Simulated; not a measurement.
# ZrO2 (P2_1/c): energy and pressure against volume

How does ZrO2 (P2_1/c) respond to strong compression and slight expansion?

Computed with an electronic-structure code (DFT PBEsol, scalar-relativistic, plane waves, PAW, unless a step's input says otherwise).

## 1. The system as given

The structure is monoclinic, space group P2_1/c (No. 14). Conventional cell: a = 5.128 Å, b = 5.211 Å, c = 5.295 Å, α = 90.00°, β = 99.61°, γ = 90.00°. Zr (site symmetry 1) has 7 O at 2.05 to 2.25 Å as nearest neighbours. O (site symmetry 1) has 4 Zr at 2.15 to 2.25 Å as nearest neighbours. Around O (site symmetry 1) lie 3 Zr at 2.05 to 2.15 Å.

As a file:

```cif
data_structure
_symmetry_space_group_name_H-M 'P 1'
_symmetry_Int_Tables_number 1
_cell_length_a 5.1279
_cell_length_b 5.2115
_cell_length_c 5.2951
_cell_angle_alpha 90.000
_cell_angle_beta 99.611
_cell_angle_gamma 90.000
_cell_volume 139.52
loop_
_atom_site_label
_atom_site_type_symbol
_atom_site_fract_x
_atom_site_fract_y
_atom_site_fract_z
_atom_site_occupancy
Zr1 Zr 0.27720 0.04323 0.20939 1
Zr2 Zr 0.72280 0.54323 0.29061 1
Zr3 Zr 0.72280 0.95677 0.79061 1
Zr4 Zr 0.27720 0.45677 0.70939 1
O1 O 0.44859 0.75774 0.47968 1
O2 O 0.55141 0.25774 0.02032 1
O3 O 0.55141 0.24226 0.52032 1
O4 O 0.44859 0.74226 0.97968 1
O5 O 0.07009 0.33667 0.34117 1
O6 O 0.92991 0.83667 0.15883 1
O7 O 0.92991 0.66333 0.65883 1
O8 O 0.07009 0.16333 0.84117 1
```

An earlier run at PBEsol left this cell at 11.627 Å³/atom and 0.00 GPa (6×6×6 mesh).

## 2. Volume × 0.96

Contents of input.yaml:

```yaml
crystal:
  lattice:
    - [5.0586046232, 0.0, -0.0192269657]
    - [0.0, 5.141033326, 0.0]
    - [-0.8525516225, 0.0, 5.1534825758]
  atoms:
    - { symbol: Zr, position: [0.277196583, 0.0432335582, 0.2093912556] }
    - { symbol: Zr, position: [0.722803417, 0.5432335582, 0.2906087444] }
    - { symbol: Zr, position: [0.722803417, 0.9567664418, 0.7906087444] }
    - { symbol: Zr, position: [0.277196583, 0.4567664418, 0.7093912556] }
    - { symbol: O, position: [0.4485869658, 0.7577413551, 0.4796787957] }
    - { symbol: O, position: [0.5514130342, 0.2577413551, 0.0203212043] }
    - { symbol: O, position: [0.5514130342, 0.2422586449, 0.5203212043] }
    - { symbol: O, position: [0.4485869658, 0.7422586449, 0.9796787957] }
    - { symbol: O, position: [0.0700946523, 0.3366654809, 0.3411686069] }
    - { symbol: O, position: [0.9299053477, 0.8366654809, 0.1588313931] }
    - { symbol: O, position: [0.9299053477, 0.6633345191, 0.6588313931] }
    - { symbol: O, position: [0.0700946523, 0.1633345191, 0.8411686069] }
basis:
  ecutwfc: 420
  ecutrho_ratio: 4
kpoints:
  mp_grid: { grid: [6, 6, 6] }
hamiltonian:
  xc: pbesol
scf:
  occupations: { method: gaussian, width: 0.05 }
output:
  forces: true
  stress: true
  eigenvalues: true
relax:
  f_tol: 0.01
  max_steps: 40
  cell: { stress_tol: 0.1, fix: [volume] }
```

Launch:

```bash
$ dft run input.yaml --threads 4 --pin off --max-ram 10240MiB --backend cpu --events-out ev --progress --plain --runs-dir out
```

Log:

```text
Warning: RAYON_NUM_THREADS=4 ignored (pool sized by the plan → 4); use --threads N
Engine: dft, aarch64-unknown-linux-gnu
Pseudopotentials: kind: paw
Pseudopotential: Zr, paw, valence charge 12, recommended cutoff 420 eV (normal), Zr.paw
Pseudopotential: O, paw, valence charge 6, recommended cutoff 420 eV (normal), O.paw
Functional definition: PBEsol
  exchange = pbesol_x
  correlation = pbesol_c
Crystal: 12 atoms, lattice volume = 133.940 Å³
Basis set: ecut = 420 eV, 2617 PW (Γ), exchange–correlation on 72×72×72 points (8 copies of the dense FFT grid, shifted against one another)
Bands: 60, of which v1, the nominal top of the filled ones, is band 48 counted from 1 (47 counted from 0)
Symmetry: 4 space group operations
Space group: P21/c (ITA 14), of the structure as read, at distance tolerance 5.1e-5 Å
k-points: 80 of 216
Non-local potential: Zr, projectors of the file, l = 0: 3, l = 1: 2, l = 2: 2, l = 3: 2
Non-local potential: O, projectors of the file, l = 0: 2, l = 1: 2, l = 2: 1
PAW form: soft (Blöchl's): semilocal exchange-correlation on the pseudo side does not see the compensation charge
PAW frozen core: Zr, regenerated for the run's functional, and the local potential with it (the file was generated under x = pbe(κ = 0.804, μ = 0.2195149727645171), c = pbe(β = 0.06672455060314922))
PAW frozen core: O, regenerated for the run's functional, and the local potential with it (the file was generated under x = pbe(κ = 0.804, μ = 0.2195149727645171), c = pbe(β = 0.06672455060314922))
PAW one-centre angular grid: Zr, 590 points (default); XC on 64 Gauss nodes
PAW one-centre angular grid: O, 110 points (default); XC on 64 Gauss nodes
Initial density: superposition of atomic densities (neutral atoms: chi_scale 0, normalization atom), corrected by the library's trained network
Initial wavefunctions: pseudopotential atomic-orbital guess
Functional: x = pbesol(κ = 0.804, μ = 0.12345679012345678), c = pbesol(β = 0.046)
SCF iter   1: F=—  HF=-21023.002659 eV  |F-HF|=—  |Δ(HF+E_count)|=         —  Δρ=1.88e-2  dr2=3.81e-1  ethr=1.77e-3  ⟨swp⟩=5.4  Hψ=18448  notcnv=0  defer=19
preconditioner: auto → Resta (q_TF=auto, 2.581 Å⁻¹)  ε∞=4.2  [insulator: Δε(μ)=3.547 eV  Ē_g=16.874 eV  σ=0.050 eV  W_gap=1.00  n_scr=34 (ndim 8)  ℏωp=30.1 eV  f_vac=0.022  D(μ)=0.00/eV (n_scr^D=0)  ε∞_Penn≈4.2]
SCF iter   2: F=—  HF=-21022.912173 eV  |F-HF|=—  |Δ(HF+E_count)|=   9.05e-2  Δρ=4.56e-3  dr2=1.64e-2  ethr=3.97e-4  ⟨swp⟩=2.0  Hψ=8198  notcnv=0  defer=473
SCF iter   3: F=—  HF=-21022.909427 eV  |F-HF|=—  |Δ(HF+E_count)|=   2.75e-3  Δρ=1.82e-3  dr2=2.62e-3  ethr=1.71e-5  ⟨swp⟩=2.0  Hψ=6685  notcnv=0  defer=473
SCF iter   4: F=—  HF=-21022.909669 eV  |F-HF|=—  |Δ(HF+E_count)|=   2.42e-4  Δρ=3.90e-4  dr2=1.93e-4  ethr=2.73e-6  ⟨swp⟩=2.1  Hψ=7632  notcnv=0  defer=473
SCF iter   5: F=—  HF=-21022.909675 eV  |F-HF|=—  |Δ(HF+E_count)|=   5.97e-6  Δρ=1.89e-4  dr2=4.53e-5  ethr=2.01e-7  ⟨swp⟩=2.0  Hψ=6887  notcnv=0  defer=473
SCF iter   6: F=—  HF=-21022.909685 eV  |F-HF|=—  |Δ(HF+E_count)|=   1.05e-5  Δρ=3.83e-5  dr2=2.29e-6  ethr=4.72e-8  ⟨swp⟩=2.0  Hψ=6567  notcnv=0  defer=473
SCF iter   7: F=—  HF=-21022.909687 eV  |F-HF|=—  |Δ(HF+E_count)|=   1.64e-6  Δρ=9.22e-6  dr2=1.49e-7  ethr=2.38e-9  ⟨swp⟩=2.0  Hψ=6212  notcnv=0  defer=473
SCF iter   8: F=-21022.909687 eV  HF=-21022.909687 eV  |F-HF|=2.48e-9  |Δ(HF+E_count)|=   1.36e-7  Δρ=2.30e-6  dr2=7.06e-9  ethr=1.04e-10  ⟨swp⟩=10.4  Hψ=18527  notcnv=0
SCF 1 converged in 8 iterations: F = -21022.909687 eV  dr2 = 7.06e-9
relax step   1: F+E_penalty+E_count = -21022.90968698 eV  Δ(F+E_penalty+E_count) = +0.000e0 eV  max|allowed force component| = 2.217e-1 eV/Å  Δτ_max = 0.0000 Å  P = +10.659 GPa  Ω = 133.940 Å³  fix = [volume]  reactions: volume +10.659 GPa  (8 SCF iters, dr2 threshold 1.00e-7 eV, accepted)
Basis set: ecut = 420 eV, 2609 PW (Γ), exchange–correlation on 72×72×72 points (8 copies of the dense FFT grid, shifted against one another)
Initial density: handed on by an earlier stage of this run
Initial wavefunctions: those handed on with the density
iter 1 solved again at ethr=5.87e-6 eV; its pass at ethr=3.10e-3 eV (dr2=5.64e-3 eV) is discarded
SCF iter   1: F=—  HF=-21022.925518 eV  |F-HF|=—  |Δ(HF+E_count)|=         —  Δρ=2.63e-3  dr2=5.62e-3  ethr=5.87e-6  ⟨swp⟩=2.2  Hψ=24881  notcnv=0
preconditioner: auto → Resta (q_TF=auto, 2.581 Å⁻¹)  ε∞=4.2  [insulator: Δε(μ)=3.622 eV  Ē_g=16.949 eV  σ=0.050 eV  W_gap=1.00  n_scr=34 (ndim 8)  ℏωp=30.1 eV  f_vac=0.017  D(μ)=0.00/eV (n_scr^D=0)  ε∞_Penn≈4.2]
SCF iter   2: F=—  HF=-21022.924664 eV  |F-HF|=—  |Δ(HF+E_count)|=   8.54e-4  Δρ=1.25e-3  dr2=1.11e-3  ethr=5.86e-6  ⟨swp⟩=2.0  Hψ=7037  notcnv=0
SCF iter   3: F=—  HF=-21022.924576 eV  |F-HF|=—  |Δ(HF+E_count)|=   8.80e-5  Δρ=6.28e-4  dr2=3.13e-4  ethr=1.16e-6  ⟨swp⟩=2.2  Hψ=6421  notcnv=0
SCF iter   4: F=—  HF=-21022.924570 eV  |F-HF|=—  |Δ(HF+E_count)|=   5.34e-6  Δρ=8.43e-5  dr2=8.72e-6  ethr=3.26e-7  ⟨swp⟩=2.4  Hψ=6844  notcnv=0
SCF iter   5: F=—  HF=-21022.924573 eV  |F-HF|=—  |Δ(HF+E_count)|=   2.58e-6  Δρ=6.32e-5  dr2=3.97e-6  ethr=1.25e-9  ⟨swp⟩=7.7  Hψ=22153  notcnv=0
SCF iter   6: F=-21022.924572 eV  HF=-21022.924572 eV  |F-HF|=8.78e-8  |Δ(HF+E_count)|=   6.69e-7  Δρ=1.37e-5  dr2=1.84e-7  ethr=1.25e-9  ⟨swp⟩=2.4  Hψ=16353  notcnv=0
SCF 2 converged in 6 iterations: F = -21022.924572 eV  dr2 = 1.84e-7
relax step   2: F+E_penalty+E_count = -21022.92457238 eV  Δ(F+E_penalty+E_count) = -1.489e-2 eV  max|allowed force component| = 1.129e-1 eV/Å  Δτ_max = 0.0196 Å  P = +9.637 GPa  Ω = 133.940 Å³  energy of the carried Pulay correction = +2.117e-16 eV  fix = [volume]  reactions: volume +9.637 GPa  (6 SCF iters, dr2 threshold 1.20e-6 eV, accepted)
Basis set: ecut = 420 eV, 2619 PW (Γ), exchange–correlation on 72×72×72 points (8 copies of the dense FFT grid, shifted against one another)
iter 1 solved again at ethr=1.14e-6 eV; its pass at ethr=3.10e-3 eV (dr2=1.10e-3 eV) is discarded
SCF iter   1: F=—  HF=-21022.934482 eV  |F-HF|=—  |Δ(HF+E_count)|=         —  Δρ=1.18e-3  dr2=1.17e-3  ethr=1.14e-6  ⟨swp⟩=3.4  Hψ=23144  notcnv=0
preconditioner: auto → Resta (q_TF=auto, 2.581 Å⁻¹)  ε∞=4.2  [insulator: Δε(μ)=3.638 eV  Ē_g=16.949 eV  σ=0.050 eV  W_gap=1.00  n_scr=34 (ndim 8)  ℏωp=30.1 eV  f_vac=0.017  D(μ)=0.00/eV (n_scr^D=0)  ε∞_Penn≈4.2]
SCF iter   2: F=—  HF=-21022.934385 eV  |F-HF|=—  |Δ(HF+E_count)|=   9.76e-5  Δρ=6.79e-4  dr2=3.96e-4  ethr=1.14e-6  ⟨swp⟩=1.0  Hψ=4800  notcnv=0
SCF iter   3: F=—  HF=-21022.934381 eV  |F-HF|=—  |Δ(HF+E_count)|=   3.75e-6  Δρ=3.84e-4  dr2=1.72e-4  ethr=4.13e-7  ⟨swp⟩=2.0  Hψ=7039  notcnv=0
SCF iter   4: F=—  HF=-21022.934347 eV  |F-HF|=—  |Δ(HF+E_count)|=   3.40e-5  Δρ=5.14e-5  dr2=2.08e-6  ethr=1.79e-7  ⟨swp⟩=2.0  Hψ=7037  notcnv=0
SCF iter   5: F=-21022.934348 eV  HF=-21022.934348 eV  |F-HF|=2.80e-9  |Δ(HF+E_count)|=   1.31e-6  Δρ=1.12e-5  dr2=1.47e-7  ethr=1.25e-9  ⟨swp⟩=6.1  Hψ=18806  notcnv=0
SCF 3 converged in 5 iterations: F = -21022.934348 eV  dr2 = 1.47e-7
relax step   3: F+E_penalty+E_count = -21022.93434808 eV  Δ(F+E_penalty+E_count) = -9.776e-3 eV  max|allowed force component| = 7.651e-2 eV/Å  Δτ_max = 0.0174 Å  P = +9.382 GPa  Ω = 133.940 Å³  energy of the carried Pulay correction = +2.117e-16 eV  fix = [volume]  reactions: volume +9.382 GPa  (5 SCF iters, dr2 threshold 1.20e-6 eV, accepted)
[... 10 lines left out ...]
relax step   4: F+E_penalty+E_count = -21022.97583139 eV  Δ(F+E_penalty+E_count) = -4.148e-2 eV  max|allowed force component| = 5.375e-2 eV/Å  Δτ_max = 0.1397 Å  P = +6.715 GPa  Ω = 133.940 Å³  fix = [volume]  reactions: volume +6.715 GPa  (6 SCF iters, dr2 threshold 3.66e-7 eV, accepted)
[... 8 lines left out ...]
relax step   5: F+E_penalty+E_count = -21022.97801832 eV  Δ(F+E_penalty+E_count) = -2.187e-3 eV  max|allowed force component| = 8.481e-2 eV/Å  Δτ_max = 0.0240 Å  P = +6.212 GPa  Ω = 133.940 Å³  energy of the carried Pulay correction = +2.117e-16 eV  fix = [volume]  reactions: volume +6.212 GPa  (5 SCF iters, dr2 threshold 7.22e-7 eV, accepted)
[... 8 lines left out ...]
relax step   6: F+E_penalty+E_count = -21022.97910398 eV  Δ(F+E_penalty+E_count) = -1.086e-3 eV  max|allowed force component| = 2.607e-3 eV/Å  Δτ_max = 0.0049 Å  P = +6.207 GPa  Ω = 133.940 Å³  energy of the carried Pulay correction = -3.176e-16 eV  fix = [volume]  reactions: volume +6.207 GPa  (5 SCF iters, dr2 threshold 4.50e-7 eV, accepted)
[... 9 lines left out ...]
relax step   7: F+E_penalty+E_count = -21022.98116067 eV  Δ(F+E_penalty+E_count) = -2.057e-3 eV  max|allowed force component| = 2.835e-3 eV/Å  Δτ_max = 0.0000 Å  P = +6.217 GPa  Ω = 133.940 Å³  fix = [volume]  reactions: volume +6.217 GPa  stress off target by 1.71e-1 GPa on what of the cell is left free  SCF on the basis re-selected at this cell (its energy is not comparable with the rows above)  (5 SCF iters)
[... 10 lines left out ...]
relax step   8: F+E_penalty+E_count = -21022.98128012 eV  Δ(F+E_penalty+E_count) = -1.195e-4 eV  max|allowed force component| = 1.151e-3 eV/Å  Δτ_max = 0.0030 Å  P = +6.105 GPa  Ω = 133.940 Å³  energy of the carried Pulay correction = -3.925e-6 eV  fix = [volume]  reactions: volume +6.105 GPa  (5 SCF iters, dr2 threshold 7.30e-8 eV, accepted)
iter 1 solved again at ethr=8.07e-9 eV; its pass at ethr=3.10e-3 eV (dr2=7.75e-6 eV) is discarded
SCF iter   1: F=—  HF=-21022.981271 eV  |F-HF|=—  |Δ(HF+E_count)|=         —  Δρ=2.18e-5  dr2=3.69e-8  ethr=8.07e-9  ⟨swp⟩=4.0  Hψ=34064  notcnv=0
SCF iter   2: F=—  HF=-21022.981331 eV  |F-HF|=—  |Δ(HF+E_count)|=   5.99e-5  Δρ=1.11e-5  dr2=9.24e-9  ethr=3.85e-11  ⟨swp⟩=2.0  Hψ=8609  notcnv=0
SCF iter   3: F=—  HF=-21022.981332 eV  |F-HF|=—  |Δ(HF+E_count)|=   5.03e-7  Δρ=1.96e-6  dr2=1.81e-9  ethr=9.62e-12  ⟨swp⟩=2.0  Hψ=6699  notcnv=0
SCF iter   4: F=-21022.981332 eV  HF=-21022.981332 eV  |F-HF|=4.44e-10  |Δ(HF+E_count)|=   9.10e-9  Δρ=5.15e-7  dr2=1.64e-10  ethr=1.00e-12  ⟨swp⟩=6.2  Hψ=16809  notcnv=0
SCF 9 converged in 4 iterations: F = -21022.981332 eV  dr2 = 1.64e-10
relax step   9: F+E_penalty+E_count = -21022.98133153 eV  Δ(F+E_penalty+E_count) = -5.140e-5 eV  max|allowed force component| = 1.173e-3 eV/Å  Δτ_max = 0.0000 Å  P = +6.105 GPa  Ω = 133.940 Å³  fix = [volume]  reactions: volume +6.105 GPa  stress off target by 1.29e-2 GPa on what of the cell is left free  SCF on the basis re-selected at this cell (its energy is not comparable with the rows above)  (4 SCF iters)
basis re-selected at this cell: Δ(F+E_penalty+E_count) = -5.140e-5 eV, ΔP = +0.000 GPa vs the last step (what re-selecting the basis moved, of the pressure what is left beyond the Pulay correction that the steps carried, after the strain that the cell walked since its last selection, with what the two solves' SCF thresholds leave and, on support functions, any second-order correction that the steps lacked; it is no measure of the basis error at this ecutwfc). This SCF's stress stands 1.29e-2 GPa from its target on what of the cell is left free (relax.cell.stress_tol is 1.00e-1 GPa) and its largest allowed force component is 1.17e-3 eV/Å (relax.f_tol is 1.00e-2 eV/Å): within both
SCF converged after 4 iterations
Free energy (F): -21022.981332 eV
Harris-Foulkes:  -21022.981332 eV  (|F-HF|=4.44e-10)
Internal energy: -21022.981332 eV  (E = F + TS)
E sigma→0 (E₀):  -21022.981332 eV
Fermi energy:    12.944285 eV
--- Per-component energies (eV) ---
  E_band       = -298.389740
  E_kinetic    = 2755.275212
  E_local      = -4844.560216  (includes V_loc(G=0)·N_el)
  E_nonlocal   = 695.291454
  E_hartree    = 1613.301096
  E_xc         = -1236.520007
  E_vxc        = -1524.913970  (∫ρ·V_xc dr)
  E_paw        = -12815.199108  (= ΣΔE_a)
  E_vpaw       = -606.104544  (= ΣTr[D̂ρ^β])
  E_aug_tail   = 0.019788  (compensation charges beyond the density's cutoff)
  E_ewald      = -7191.534736
  E_core_change = 0.945185  (= ΣΔE_core)
  E_smearing   = -0.000000  (= −TS)
  E_closure    = 0.000000  (closes the sum)
  Σ components = -21022.981332   (vs F -21022.981332, Δ=0.00e0)
--- Forces (eV/Å), atoms counted from 1 ---
  atom   1  Zr    -0.00026239     0.00049588     0.00117279
  atom   2  Zr     0.00026239     0.00049588    -0.00117279
  atom   3  Zr     0.00026239    -0.00049588    -0.00117279
  atom   4  Zr    -0.00026239    -0.00049588     0.00117279
  atom   5  O     -0.00060733     0.00071104     0.00020256
  atom   6  O      0.00060733     0.00071104    -0.00020256
  atom   7  O      0.00060733    -0.00071104    -0.00020256
  atom   8  O     -0.00060733    -0.00071104     0.00020256
  atom   9  O      0.00007589     0.00068471    -0.00012714
  atom  10  O     -0.00007589     0.00068471     0.00012714
  atom  11  O     -0.00007589    -0.00068471     0.00012714
  atom  12  O      0.00007589    -0.00068471    -0.00012714
  max |Σ_I F_I| component: 0.00e0 eV/Å
--- Stress (GPa, compression-positive) ---
        6.113949       0.000000       0.009482
        0.000000       6.104573      -0.000000
        0.009482      -0.000000       6.097610
  P = ⅓ Tr σ = 6.1054 GPa (61.054 kbar)
--- Band table (eV; the first three rows and the last of 80) ---
  k-point 0: bands = ["-36.0815", "-36.0040", "-35.9912", "-35.9889", "-14.9083", "-14.8615", "-14.8243", "-14.3978", "-14.3411", "-14.2723", "-14.1931", "-14.1680", "-14.1069", "-14.0607", "-14.0195", "-13.9314", "-6.5713", "-5.5618", "-5.3506", "-5.1119", "-4.6419", "-4.4967", "-4.1845", "-4.0529", "5.8573", "5.9972", "6.5421", "6.6050", "6.6228", "7.0430", "7.8729", "7.8809", "8.0056", "8.4074", "8.5021", "8.7582", "9.1493", "9.1965", "9.2272", "9.4448", "9.5177", "10.0140", "10.0450", "10.2745", "10.3442", "10.7992", "10.9623", "10.9777", "15.0687", "15.7790", "16.0747", "16.1667", "16.1941", "16.8653", "17.0827", "17.2481", "17.3039", "17.9547", "18.1019", "18.2004"]
  k-point 1: bands = ["-36.0758", "-36.0069", "-35.9915", "-35.9914", "-14.8852", "-14.8233", "-14.7774", "-14.4417", "-14.3883", "-14.2426", "-14.1907", "-14.1792", "-14.1095", "-14.0610", "-14.0276", "-13.9892", "-6.4428", "-5.5292", "-5.3472", "-5.0940", "-4.6635", "-4.5404", "-4.2635", "-4.0737", "5.9959", "6.0184", "6.5952", "6.7033", "6.7988", "7.1040", "7.7815", "7.8948", "8.0827", "8.1220", "8.5527", "8.7563", "8.9635", "9.2189", "9.2790", "9.3838", "9.5609", "9.7998", "9.9560", "10.1547", "10.3824", "10.7409", "10.8785", "10.9461", "15.1791", "15.7505", "15.8133", "16.1127", "16.5061", "16.8469", "17.0421", "17.3449", "17.3812", "17.8538", "18.1137", "18.3792"]
  k-point 2: bands = ["-36.0604", "-36.0192", "-35.9937", "-35.9924", "-14.8075", "-14.7330", "-14.6551", "-14.5263", "-14.5012", "-14.2468", "-14.1870", "-14.1803", "-14.1294", "-14.1037", "-14.0588", "-14.0475", "-6.0996", "-5.4464", "-5.3363", "-5.2456", "-4.6680", "-4.5196", "-4.4313", "-4.1730", "6.1228", "6.3295", "6.6888", "6.9072", "7.2728", "7.3712", "7.5372", "7.7531", "7.7953", "8.3456", "8.4743", "8.4909", "8.8228", "8.8439", "9.1166", "9.3807", "9.5024", "9.6653", "9.8104", "10.0446", "10.4857", "10.6619", "10.7155", "10.8361", "15.3302", "15.5860", "15.7750", "15.9380", "16.7958", "16.8061", "17.1603", "17.3457", "17.5045", "17.7396", "18.1681", "18.3411"]
  k-point 79: bands = ["-36.0255", "-36.0255", "-36.0070", "-36.0070", "-14.8902", "-14.8902", "-14.8129", "-14.8129", "-14.1670", "-14.1670", "-14.1047", "-14.1047", "-14.0945", "-14.0945", "-14.0003", "-14.0003", "-5.7994", "-5.7994", "-5.5007", "-5.5007", "-4.3992", "-4.3992", "-4.2168", "-4.2168", "6.5855", "6.5855", "6.9279", "6.9279", "7.1942", "7.1942", "7.6946", "7.6946", "8.1984", "8.1984", "8.3793", "8.3793", "8.9517", "8.9517", "8.9650", "8.9650", "9.6531", "9.6531", "9.9080", "9.9080", "10.0609", "10.0609", "10.4900", "10.4900", "15.6653", "15.6653", "15.9472", "15.9472", "16.0905", "16.0905", "16.6299", "16.6299", "17.5992", "17.5992", "17.9380", "17.9380"]
--- Relaxed structure (7 steps of the walk, 7 accepted, 2 SCFs on fresh bases) ---
  F+E_penalty+E_count = -21022.98133153 eV   max|allowed force component| = 1.173e-3 eV/Å   (the final SCF, on the basis selected at the relaxed cell)
  cell:  # Å, volume = 133.9395 Å³
    - [5.037368358205929, -1.1262890094342226e-17, 0.03149496544687105]
    - [-1.1404638648467238e-17, 5.2127867273325235, 1.0991621471863201e-17]
    - [-0.7975186418687122, 1.290950062182365e-17, 5.095776626756054]
  atoms:
    - { symbol: Zr, position: [0.2774249792520578, 0.040681357421284904, 0.2108896774697141] }
    - { symbol: Zr, position: [0.7225750207479423, 0.5406813574212849, 0.28911032253028607] }
    - { symbol: Zr, position: [0.7225750207479422, 0.959318642578715, 0.7891103225302859] }
    - { symbol: Zr, position: [0.2774249792520578, 0.459318642578715, 0.7108896774697144] }
    - { symbol: O, position: [0.4449649450163553, 0.7603626950289615, 0.485426524811563] }
    - { symbol: O, position: [0.5550350549836446, 0.2603626950289616, 0.014573475188436985] }
    - { symbol: O, position: [0.5550350549836448, 0.23963730497103836, 0.5145734751884371] }
    - { symbol: O, position: [0.44496494501635525, 0.7396373049710385, 0.985426524811563] }
    - { symbol: O, position: [0.08423756581525912, 0.362529104972401, 0.3188607736155339] }
    - { symbol: O, position: [0.9157624341847409, 0.8625291049724012, 0.18113922638446622] }
    - { symbol: O, position: [0.9157624341847408, 0.6374708950275991, 0.6811392263844663] }
    - { symbol: O, position: [0.08423756581525911, 0.137470895027599, 0.8188607736155341] }
```

Wall time 79 s (4 threads of Arm Neoverse V2, shared host); peak memory 0.82 GiB.

Relaxation path:

```csv
step,energy from step 1 (meV/atom),largest force component (eV/Å),pressure (GPa),volume (Å³/atom)
1,0.0,0.222,10.66,11.162
2,-1.2,0.113,9.64,11.162
3,-2.1,0.077,9.38,11.162
4,-5.5,0.054,6.72,11.162
5,-5.7,0.085,6.21,11.162
6,-5.8,0.003,6.21,11.162
7,-6.0,0.003,6.22,11.162
8,-6.0,0.001,6.11,11.162
9,-6.0,0.001,6.11,11.162
```

Step 1 is the start. Step 7 repeats a cell on a basis chosen anew, so the energy can jump there without a move. Step 9 repeats the geometry before it on a plane-wave basis chosen anew for the final cell, which leaves the energy as it was.

This gives: volume 11.162 Å³/atom, pressure 6.11 GPa, gap on the mesh 3.87 eV.

(Part 1 of 4 ends here.)
